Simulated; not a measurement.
Two states of CaCuO$_{2}$

```
Ca Cu O
1.0
     3.95856    3.95856    0.00000
     0.00000    3.95856    3.26173
     3.95856    0.00000    3.26173
Ca Cu O
2 2 4
Direct
  0.25000 0.25000 0.25000
  0.75000 0.75000 0.75000
  0.00000 0.00000 0.00000
  0.50000 0.50000 0.50000
  0.25000 0.25000 0.75000
  0.75000 0.75000 0.25000
  0.25000 0.75000 0.25000
  0.75000 0.25000 0.75000
```

The numbers come from plane-wave PAW DFT: r2SCAN, with U_eff = 4.64 eV on Cu d (all-electron-ortho-atomic projectors), 500 eV, 5×5×5 Γ-centred k points, fermi-dirac occupations (width 0.1 eV). Nothing was relaxed.

State A: Cu3 up, Cu4 down (collinear spin). State B: Cu3 down, Cu4 down (collinear spin).

**Question.** Which state is lower, and how do they differ?

**Answer.** State A is lower by 44.6 meV an atom at zero smearing; in free energy at this smearing B lies +42.4 meV an atom from A.

```
state  free energy (meV/atom)  largest moment in a small sphere (μB)  net moment (μB/cell)  gap on mesh (eV)  pressure (GPa)  largest force (eV/Å)
    A                     0.0                                   0.59                  0.00              1.24           -10.2                  0.00
    B                    42.4                                   0.47                  1.27             metal            -9.7                  0.00
```

Origin: a database entry at a rescaled volume. Caveats: atoms or cell far from equilibrium; the mesh misses a band edge that the path finds.

Time and hardware: of two timed runs behind this (inputs of 8 atoms), the shorter took 76 s of wall time and the longer 77 s, on one thread (processor not recorded). The program was a development build.
